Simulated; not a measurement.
Zone-centre modes in AlP

Method: DFT PBE, scalar-relativistic, plane waves, PAW. Cutoff 420 eV, Γ-centred 8×4×4 k-points, Gaussian smearing of 0.05 eV. No spin polarisation.

The undisturbed cell (relaxed at this level; this wurtzite form isn't the usual structure):

```yaml
crystal:
  lattice:
    - [-3.88768, 0.00000, 0.00000]
    - [0.00000, 0.00000, -6.38072]
    - [0.00000, -6.73365, 0.00000]
  atoms:
    - { symbol: Al, position: [0.50000, 0.99996, 0.16667] }
    - { symbol: Al, position: [0.00000, 0.99996, 0.66667] }
    - { symbol: Al, position: [0.00000, 0.49996, 0.33333] }
    - { symbol: Al, position: [0.50000, 0.49996, 0.83333] }
    - { symbol: P, position: [0.50000, 0.62504, 0.16667] }
    - { symbol: P, position: [0.00000, 0.62504, 0.66667] }
    - { symbol: P, position: [0.00000, 0.12504, 0.33333] }
    - { symbol: P, position: [0.50000, 0.12504, 0.83333] }
```

Harmonic modes by finite displacements of 0.02 Å, without the LO–TO term. The cell doubles the primitive one, so its zone centre also holds the primitive cell's point q = (0, 1/2, 0).

At this geometry, is the structure stable against these modes?

Yes: no mode is imaginary beyond 10 cm⁻¹, and only the three translations lie near zero.

List the wavenumbers in cm⁻¹.

0, 0, 0, 105, 105, 105, 141, 156, 185, 279, 320, 333, 373, 386, 397, 402, 409, 410, 410, 412, 416, 420, 426, 426.

Cost: 1 run of about 3 core-minutes, on Arm Neoverse V1 (shared hosts).